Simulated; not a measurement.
# Li₈HfO₆: do the settings matter for the field gradients?

This input was run with an electronic-structure code:

```yaml
crystal:
  lattice:
    - [2.7157307814, 1.5679278977, 5.09572171]
    - [-2.7157307814, 1.5679278977, 5.09572171]
    - [0.0, -3.1358557954, 5.09572171]
  atoms:
    - { symbol: Li, position: [0.50384526, 0.2344597, 0.89691245] }
    - { symbol: Li, position: [0.7655403, 0.10308755, 0.49615474] }
    - { symbol: Li, position: [0.10308755, 0.49615474, 0.7655403] }
    - { symbol: Li, position: [0.65552003, 0.65552003, 0.65552003] }
    - { symbol: Li, position: [0.34447997, 0.34447997, 0.34447997] }
    - { symbol: Li, position: [0.89691245, 0.50384526, 0.2344597] }
    - { symbol: Li, position: [0.2344597, 0.89691245, 0.50384526] }
    - { symbol: Li, position: [0.49615474, 0.7655403, 0.10308755] }
    - { symbol: Hf, position: [0.0, 0.0, 0.0] }
    - { symbol: O, position: [0.38564419, 0.09237896, 0.76513907] }
    - { symbol: O, position: [0.90762104, 0.23486093, 0.61435581] }
    - { symbol: O, position: [0.23486093, 0.61435581, 0.90762104] }
    - { symbol: O, position: [0.76513907, 0.38564419, 0.09237896] }
    - { symbol: O, position: [0.09237896, 0.76513907, 0.38564419] }
    - { symbol: O, position: [0.61435581, 0.90762104, 0.23486093] }
kpoints:
  mp_grid: { grid: [5, 5, 5] }
scf:
  occupations: { method: fermi_dirac, width: 0.02 }
hamiltonian:
  xc: pbe
  pseudopotentials: { kind: paw, frozen_core: stored }
output:
  forces: true
  stress: true
  populations: true
  efg: { quadrupole_moments_barn: { Li: -0.0401, Hf: 3.365, O: -0.02558 } }
basis:
  ecutwfc: "18.4 Ry"
```

It converged. Of its output the block on the nuclei alone is shown, without the SCF iterations, energies, forces and stress (one atom of each set):

```
--- PAW observables at the nuclei: V_zz in 10²¹ V/m², potentials from the cell's mean, atoms counted from 1 ---
  atom   1  Li V_zz =    -0.125728   η = 0.0318   by run symmetry: allowed   C_q = +0.1219 MHz
            electrostatic potential = -170.107492 V   contact ρ = none
  atom   4  Li V_zz =    +0.075407   η = 0.0000   by run symmetry: allowed   C_q = -0.0731 MHz
            electrostatic potential = -169.165482 V   contact ρ = none
  atom   9  Hf V_zz =    -5.418555   η = 0.0000   by run symmetry: allowed   C_q = -440.8825 MHz
            electrostatic potential = -14167.023155 V   contact ρ = none
  atom  10  O  V_zz =    -1.011768   η = 0.6486   by run symmetry: allowed   C_q = +0.6258 MHz
            electrostatic potential = -619.541203 V   contact ρ = none
```

(1) Can these gradients be trusted, and how do they compare with a run on standard settings?

## Answers

(1) Not as converged values. Against the standard input the change is `basis.ecutwfc`: not typed → 18.4 Ry. A site carries the number of its first atom; V_zz in 10²¹ V/m².

```json
{"site": "Li1", "V_zz standard": "-0.13", "η standard": "0.13", "V_zz here": "-0.13", "η here": "0.03"}
{"site": "Li4", "V_zz standard": "0.081", "η standard": "0.00", "V_zz here": "0.075", "η here": "0.00"}
{"site": "Hf", "V_zz standard": "-5.25", "η standard": "0.00", "V_zz here": "-5.42", "η here": "0.00"}
{"site": "O", "V_zz standard": "-1.05", "η standard": "0.69", "V_zz here": "-1.01", "η here": "0.65"}
```

The largest change of V_zz is on Hf, from -5.25 to -5.42. In per cent, |V_zz| changes by +3 on Hf, -4 on O (all sites that start above 0.5). SCF iterations: 7 and 7. New warnings: cutoff below recommended. In the changed run the cutoff of 250 eV lies below the one recommended for these PAW files, so its values aren't converged ones.

On the reference run: At this cell the principal stresses reach 5 GPa in size with PBE, which can matter for small gradients. The largest force is 0.3 eV/Å, so the atoms aren't at the calculated equilibrium and relaxing them would move these values. Without spin–orbit coupling the gradients at and beside Hf can be off by some per cent, at some sites by more.

Timing: of two timed runs behind this (inputs of 15 atoms), the shorter took 8.4 s of wall time and the longer 14 s, on one thread of Intel Xeon Platinum 8259CL (Skylake/Cascade Lake). Launch command: `dft run input.yaml --threads 1 --pin off --max-ram 3072MiB --backend cpu --events-out ev --progress --plain --runs-dir out`. The hosts were shared with other jobs. The program was a development build.
